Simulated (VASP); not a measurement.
GaS, 8 atoms in the cell. The cell holds a slab with vacuum, 8 atoms: a = 3.585 Å, b = 3.585 Å, c = 30.400 Å, α = 90.00°, β = 90.00°, γ = 120.00°. 

```yaml
Program: VASP 6.6.1
Task: relaxation of cell and atoms
Functional: PBE
Potentials_or_basis: VASP PAW PBE potentials, release 64 (S, Ga_d)
Cutoff: 600 eV
k_mesh: 12 × 12 × 1
Occupations: gaussian, width 0.03 eV
Spin: no spin polarisation
Further_INCAR_settings: ALGO = Normal; EDIFF = 1e-06; IBRION = 2; EDIFFG = -0.01; NSW = 90; ISIF = 3
```

Potentials or basis: VASP PAW PBE potentials, release 64 (S, Ga_d).

Launch:

```sh
$ cat potpaw_PBE.64/S/POTCAR potpaw_PBE.64/Ga_d/POTCAR > POTCAR
$ mpirun -np 4 vasp_std > vasp.out
```

Hardware: 4 MPI ranks on Intel(R) Xeon(R) 6975P-C (Granite Rapids), with other jobs on the host.

Q: Estimate the wall time of this run.

A: Wall time 34 min on 4 MPI ranks on Intel(R) Xeon(R) 6975P-C (Granite Rapids) (shared host), peak memory 0.74 GiB a rank. Counts: scf iterations 345, k points 19, ion steps 39.
